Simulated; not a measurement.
## LiBH4: zone-centre modes

Computed with an electronic-structure code, DFT PBE+D3(BJ), scalar-relativistic, plane waves, PAW. Cutoff 420 eV, Γ-centred 8×8×8 k-points, Gaussian smearing of 0.05 eV. No spin polarisation.

The undisturbed cell (relaxed at this level; it needn't be the usual structure):

```xyz
6
Lattice="0.0000 2.8017 2.8017 2.8017 0.0000 2.8017 2.8017 2.8017 0.0000" Properties=species:S:1:pos:R:3 pbc="T T T"
Li    0.0000    0.0000    0.0000
B     2.8017    2.8017    2.8017
H     2.1015    2.1015    2.1015
H     2.1015    3.5020    3.5020
H     3.5020    3.5020    2.1015
H     3.5020    2.1015    3.5020
```

Harmonic modes by finite displacements of 0.02 Å, without the LO–TO term.

At this geometry, is the structure stable against these modes?

No: 6 modes are unstable, the strongest at 389i cm⁻¹.

List the wavenumbers in cm⁻¹.

389i, 389i, 389i, 67i, 67i, 67i, 0, 0, 0, 1090, 1090, 1090, 1252, 1252, 2456, 2488, 2488, 2488.

Cost: 1 run of about 0.3 core-minutes, on Arm Neoverse V2 (shared hosts).